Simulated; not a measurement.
Sb under changes of volume

One of the cells (29.904 Å³/atom); the others are scaled copies at fixed shape and fractional positions:

```
Sb
1.0
     3.12240    0.00000    0.00000
     0.00000    4.34752    0.00000
    -0.03891    0.00000    4.40585
Sb
2
Direct
  0.01139 0.25000 0.24117
  0.98861 0.75000 0.75883
```

This isn't the form of Sb at room conditions, which is rhombohedral.

| Item | Value |
| --- | --- |
| Program | unnamed code |
| Functional | r2SCAN |
| Potentials or basis | all-electron LAPW, scalar-relativistic |
| Cutoff | 204 eV (chosen from the basis error) |
| Basis error allowed | 0.001 eV/atom |
| k mesh | 9 × 6 × 6 |
| Occupations | fermi-dirac, width 0.05 eV |
| Spin | no spin polarisation |

| volume (Å³/atom) | energy over the lowest point (meV/atom) | pressure (GPa) | largest force (eV/Å) |
| --- | --- | --- | --- |
| 28.110 | 12.37 | 3.1 | 0.135 |
| 28.708 | ? | ? | ? |
| 29.306 | 0.00 | 0.4 | 0.064 |
| 29.904 | 0.99 | -0.8 | 0.046 |
| 30.502 | 6.02 | -1.8 | 0.051 |
| 31.100 | 14.65 | -2.7 | 0.069 |
| 31.698 | 26.45 | -3.6 | 0.091 |

Q: What does the run at 28.708 Å³/atom give?

A: Energy over the lowest point 3.58 meV/atom; pressure 1.7 GPa; largest force 0.097 eV/Å.

Worked out: A Birch-Murnaghan fit of order 3 (a polynomial in V^(-2/3)) to the other rows has its minimum at 29.47 Å³/atom with B0 = V·E''(V) = 58 GPa and B' = 5.0 at fixed shape and positions, which overstates the stiffness. It gives 3.60 meV/atom at 28.708 Å³/atom, against the run's 3.58, and -dE/dV = 1.6 GPa, against 1.7.

Energies are extrapolated to zero smearing.

Cost: 7 timed runs behind this (r2SCAN single point; inputs of 2 atoms) needed 30 to 44 s of wall time each (median 36 s), on one thread of Intel Xeon at 2.7 GHz. Launch command: `dft run input.yaml --threads 1 --pin off --max-ram 3072MiB --backend cpu --events-out ev --progress --plain --runs-dir out`. The hosts were shared, so the times are rough. The program was a development build.
